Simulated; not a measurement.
Density of states of HfPRu (P-62m, a = 6.436 Å, b = 6.436 Å, c = 3.789 Å, α = 90.00°, β = 90.00°, γ = 120.00°), in states per eV and primitive cell, averaged over bins of 0.4 eV. Theory: DFT PBE, scalar-relativistic, plane waves, PAW.

Cutoff 420 eV; k points 6×6×10 on the computed 9-atom cell (Γ-centred); Gaussian smearing, width 0.10 eV; no spin polarisation.

The cell is relaxed at this level. The states (both spins) are summed by tetrahedra on a 9×9×15 mesh at the self-consistent density. Energies are bin centres; the table starts no lower than −8 eV and ends at 6 eV, or lower where the solved bands end.

It is a metal at this level.

```
E − E_F (eV) total Ru 4d Hf 5d P 3p Hf 6s
       -7.05   4.22   0.81   0.60  1.82   0.40
       -6.65   6.00   1.17   0.86  2.61   0.68
       -6.25   3.98   1.07   0.48  1.73   0.37
       -5.85   4.32   1.63   0.34  1.91   0.20
       -5.45   6.49   2.07   0.95  2.94   0.11
       -5.05   8.76   2.77   1.38  4.14   0.09
       -4.65   9.01   2.55   1.46  4.59   0.09
       -4.25   2.18   0.90   0.30  0.86   0.03
       -3.85   1.94   1.39   0.21  0.22   0.04
       -3.45   6.68   4.31   1.34  0.52   0.13
       -3.05  11.17   6.50   2.76  1.00   0.27
       -2.65   6.95   3.84   1.75  0.80   0.12
       -2.25   8.51   5.43   1.88  0.63   0.07
       -1.85   9.16   6.32   1.72  0.58   0.06
       -1.45   9.15   6.27   1.64  0.71   0.05
       -1.05   4.46   2.92   0.96  0.29   0.03
       -0.65   4.29   2.32   1.21  0.45   0.04
       -0.25   4.37   1.92   1.67  0.42   0.04
        0.15   4.04   1.68   1.68  0.39   0.02
        0.55   5.69   2.99   1.90  0.36   0.03
        0.95   5.07   1.66   2.61  0.29   0.08
        1.35   5.19   1.48   2.87  0.29   0.15
        1.75   6.69   1.92   3.59  0.53   0.11
        2.15   6.61   1.43   3.62  0.63   0.21
        2.55   6.73   1.42   3.47  0.72   0.28
        2.95   5.25   0.78   2.75  0.52   0.31
        3.35   5.02   0.61   2.73  0.52   0.30
        3.75   5.88   0.60   3.26  0.75   0.35
        4.15   7.95   0.74   4.22  1.05   0.52
        4.55   7.90   0.79   3.87  1.28   0.49
        4.95   6.45   0.60   3.16  1.27   0.40
        5.35   4.73   0.42   1.82  1.15   0.38
        5.75   4.31   0.27   1.23  0.90   0.75
```

The columns after the total are the main Löwdin projections on the occupied valence shells of the potentials; 6 others are left out. The rest of the total lies in those, in shells that are empty in the free atom, which aren't projected, and between the atoms.

Spin-orbit coupling is left out, which matters for the bands of heavy elements.

Whether HfPRu exists in this form wasn't checked.

Cost: 1 run of about 7 core-minutes, on Arm Neoverse V1 (shared hosts).